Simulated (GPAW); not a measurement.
Runs of GPAW 26.7.0 on Sb. It takes space group P6_3/mmc (No. 194, hexagonal). Conventional cell: a = 3.355 Å, b = 3.355 Å, c = 5.470 Å, α = 90.00°, β = 90.00°, γ = 120.00°. Sb (site symmetry -6m2) is surrounded by 12 Sb at 3.35 Å. This isn't the form of Sb at room conditions, which is rhombohedral.

| task | level | potentials or basis | cell | cutoff (eV) | maxiter | optimizer | fmax | max steps | convergence | gap on the mesh (eV) | pressure (GPa) | relaxed volume (Å³/atom) |
| --- | --- | --- | --- | --- | --- | --- | --- | --- | --- | --- | --- | --- |
| relaxation of cell and atoms | PBEsol+D3(BJ)+ATM | PAW data sets generated in the run's folder for this functional, pw | relaxed | 600 | 150 | BFGS | 0.02 eV/Å | 60 | density=1e-05 forces=0.0001 | none | 0.0 | 24.89 |
| single point | LDA | the program's PAW data sets (release 1.2.1) made for this functional, pw | as given | 450 | 120 | - | - | - | default | none | -4.7 | - |
| relaxation of cell and atoms | PBEsol+D3(BJ) | PAW data sets generated in the run's folder for this functional, pw | relaxed | 600 | 150 | BFGS | 0.02 eV/Å | 60 | density=1e-05 forces=0.0001 | none | 0.0 | (a) |
| relaxation of cell and atoms | PBEsol+D4 | PAW data sets generated in the run's folder for this functional, pw | relaxed | 600 | 150 | BFGS | 0.02 eV/Å | 60 | density=1e-05 forces=0.0001 | none | 0.0 | 25.26 |
| relaxation of cell and atoms | PBEsol | PAW data sets generated in the run's folder for this functional, pw | relaxed | 600 | 150 | BFGS | 0.02 eV/Å | 60 | density=1e-05 forces=0.0001 | none | 0.0 | 26.02 |
| relaxation of cell and atoms | PBEsol+D3 | PAW data sets generated in the run's folder for this functional, pw | relaxed | 600 | 150 | BFGS | 0.02 eV/Å | 60 | density=1e-05 forces=0.0001 | none | 0.0 | (b) |

Alike in all rows: no spin polarisation; k mesh 7 × 7 × 4; smearing fermi-dirac 0.05 eV.

Estimate the missing entries.

(a) 24.75; (b) 25.44.

Caveats: the real-space grid changes only in steps as the cell moves (some runs); pairwise dispersion overbinds metals, which lowers pressure and volume (some runs); the cutoff is short for stress and forces, so pressures can be off by a GPa or more (some runs).

A k mesh can miss the band edges, and the runs leave out spin-orbit coupling on Sb.

A gap of «none» marks a metal or a gap under the smearing width.

Cost: 6 timed runs behind this (inputs of 2 atoms) took 11 s to 1.8 min of wall time each (median 97 s), on one thread of Arm Neoverse V1 or Arm Neoverse V2. Among them: LDA single point, 11 s; PBEsol cell relaxation, 78 s; PBEsol+D3(BJ) cell relaxation, 97 s; PBEsol+D4 cell relaxation, 1.8 min; PBEsol+D3 cell relaxation, 1.8 min. This isn't a like-for-like benchmark. The hosts were shared with other jobs, which can slow a run.
